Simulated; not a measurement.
A plane-wave DFT run (scalar-relativistic PAW potentials unless the input names others): input and command.

```yaml
crystal:
  lattice:
    - [2.4589175856, 0.0, 0.0]
    - [0.0, 11.2248623703, 0.0]
    - [0.0, 0.0, 26.018716188]
  atoms:
    - { symbol: C, position: [0.5, 0.9049557599, 0.3108976716] }
    - { symbol: C, position: [0.5, 0.0116954023, 0.3403638867] }
    - { symbol: C, position: [0.0, 0.0593540661, 0.359258615] }
    - { symbol: C, position: [0.5, 0.8017142832, 0.342593599] }
    - { symbol: C, position: [0.0, 0.7562753678, 0.3624790558] }
    - { symbol: C, position: [0.0, 0.1296027596, 0.4048400362] }
    - { symbol: C, position: [0.5, 0.1545596594, 0.430111897] }
    - { symbol: C, position: [0.0, 0.6914206759, 0.4095271786] }
    - { symbol: C, position: [0.5, 0.6694639268, 0.4353134878] }
    - { symbol: C, position: [0.5, 0.181729355, 0.4834188476] }
    - { symbol: C, position: [0.0, 0.1833782512, 0.5108493187] }
    - { symbol: C, position: [0.5, 0.6486656747, 0.4891508106] }
    - { symbol: C, position: [0.0, 0.6503156353, 0.5165813017] }
    - { symbol: C, position: [0.0, 0.1625786699, 0.5646864676] }
    - { symbol: C, position: [0.5, 0.1406212405, 0.5904724883] }
    - { symbol: C, position: [0.0, 0.6774870331, 0.5698880601] }
    - { symbol: C, position: [0.5, 0.7024440366, 0.5951597108] }
    - { symbol: C, position: [0.5, 0.0757689481, 0.6375209163] }
    - { symbol: C, position: [0.0, 0.0303307278, 0.6574066312] }
    - { symbol: C, position: [0.5, 0.7726908162, 0.6407413175] }
    - { symbol: C, position: [0.0, 0.8203495317, 0.6596359448] }
    - { symbol: C, position: [0.0, -0.0729110894, 0.689102757] }
basis:
  ecutwfc: 420
kpoints:
  mp_grid: { grid: [14, 3, 1] }
hamiltonian:
  xc: pbesol
scf:
  occupations: { method: gaussian, width: 0.1 }
  max_iter: 3
output:
  forces: true
  eigenvalues: true
efield:
  axis: 3
  dipole_correction: true
  ramp_width: 0.04
```

```bash
dft run input.yaml --threads 2 --pin off --max-ram 5120MiB --backend cpu --events-out ev --progress --plain --runs-dir out
```

Abridged log:
```
Basis set: ecut = 420 eV, 13975 PW (Γ), exchange–correlation on 36×160×360 points (8 copies of the dense FFT grid, shifted against one another)
Bands: 66, of which v1, the nominal top of the filled ones, is band 44 counted from 1 (43 counted from 0)
Symmetry: 2 space group operations
k-points: 16 of 42 (time reversal used)
SCF iter   1: F=—  HF=-5419.558859 eV  |F-HF|=—  |Δ(HF+E_count)|=         —  Δρ=6.38e-3  dr2=6.64e-1  ethr=1.77e-3  p= 0.000 e·Å  D=-5.53e-7 V/Å  ΔV_dip=0.00 eV  dr2_dipole=2.18e-12  V_vac-E_F(+/−)=5.01/5.01 eV  ⟨swp⟩=21.6  Hψ=16664  notcnv=0
efield: sawtooth ramp at fractional position 0.9800 (placed from the atoms, in the widest stretch of the axis that holds none; the zero of the levels goes with the place), width 0.0400; the density the first Hamiltonian is built on has a dipole p =  0.000 e·Å; the dipole correction subtracts the counter field D = -5.53e-7 V/Å, which shifts the + side's vacuum level by +0.00 eV against the − side's; the planar-averaged density in the ramp window peaks in size at 1.2e-5 e/Å³
SCF iter   2: F=—  HF=-5419.504980 eV  |F-HF|=—  |Δ(HF+E_count)|=   5.39e-2  Δρ=4.47e-3  dr2=4.51e-1  ethr=7.54e-4  p=0.000 e·Å  D=3.03e-6 V/Å  ΔV_dip= 0.00 eV  dr2_dipole=1.31e-9  V_vac-E_F(+/−)=5.68/5.68 eV  ⟨swp⟩=20.2  Hψ=9719  notcnv=0
SCF iter   3: F=—  HF=-5419.441391 eV  |F-HF|=—  |Δ(HF+E_count)|=   6.36e-2  Δρ=1.07e-3  dr2=1.06e-2  ethr=5.13e-4  p= 0.000 e·Å  D=-4.10e-5 V/Å  ΔV_dip=0.00 eV  dr2_dipole=4.34e-9  V_vac-E_F(+/−)=5.62/5.61 eV  ⟨swp⟩=17.9  Hψ=9218  notcnv=0
```

Question: Find the fault.

Answer: The fault is too few SCF iterations (scf.max_iter: not typed → 3, the first being the value of the sound run). Setting it back cures it. The log, from which this was withheld above, says: «Error: did not converge after 3 iterations: dr2 = 1.06e-2 (threshold 1.00e-7), under the density mixer `msr1`, which `scf.mixing.algorithm: auto` chose by the deck's other keys (type `scf.mixing.algorithm: msr1` to keep it); raise `scf.max_iter`, which need not help a stalled SCF, or adjust the mixing (`scf.mixing`) or, under a smearing, its width (`scf.occupations.width` …» The run stopped without converging. A reference run on usual settings, whose relaxation ended at this geometry, converged, and the end of its own relaxation has largest force 0.006 eV/Å, gap on the mesh 0.40 eV.

Time: 29 s on 2 threads of Intel(R) Xeon(R) 6975P-C (Granite Rapids), with other jobs on the host, peak memory 1.1 GiB.